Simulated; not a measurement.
Space group P6_3/mmc (No. 194). a = 6.421 Å, b = 6.421 Å, c = 11.376 Å, α = 90.00°, β = 90.00°, γ = 120.00°
| atom | site | symmetry | x | y | z |
| --- | --- | --- | --- | --- | --- |
| Rb | 2b | -6m2 | 0.0000 | 0.0000 | 0.2500 |
| Rb | 4f | 3m. | 0.3333 | 0.6667 | 0.5806 |
| Sb | 2c | -6m2 | 0.3333 | 0.6667 | 0.2500 |

Equation of state of this Rb3Sb structure (not necessarily the ground state), with shape and atoms relaxed at each volume where symmetry leaves them free. The calculation used DFT PBE, scalar-relativistic, plane waves, PAW.

Cutoff 420 eV; k points 6×6×4 on the computed 8-atom cell (Γ-centred); Gaussian smearing, width 0.01 eV; no spin polarisation.

```csv
V (Å³/atom),E − E(largest V) (meV/atom),P (GPa),gap on mesh (eV)
44.680,15.77,1.68,0.21
46.203,2.36,1.16,0.17
47.726,-6.47,0.71,0.14
49.250,-11.38,0.34,0.11
50.773,-12.98,0.01,0.08
52.296,-11.72,-0.27,0.05
53.819,-8.05,-0.50,0.03
55.850,0.00,-0.76,0.00
```

Problem. Fit a third-order Birch–Murnaghan equation to E(V).

Solution. V0 = 50.82 Å³/atom, B0 = 10 GPa, B0' = 4.3.

Spin-orbit coupling is left out, which matters for the bands of heavy elements.

Wall-clock times with 8 atoms in the input, where recorded: PBE fixed-volume relaxation (7 runs), 39 to 60 s each; PBE cell relaxation, 63 s. They ran on 2 threads of Arm Neoverse V1. This isn't a like-for-like benchmark. The hosts were shared, and the program was a development build.
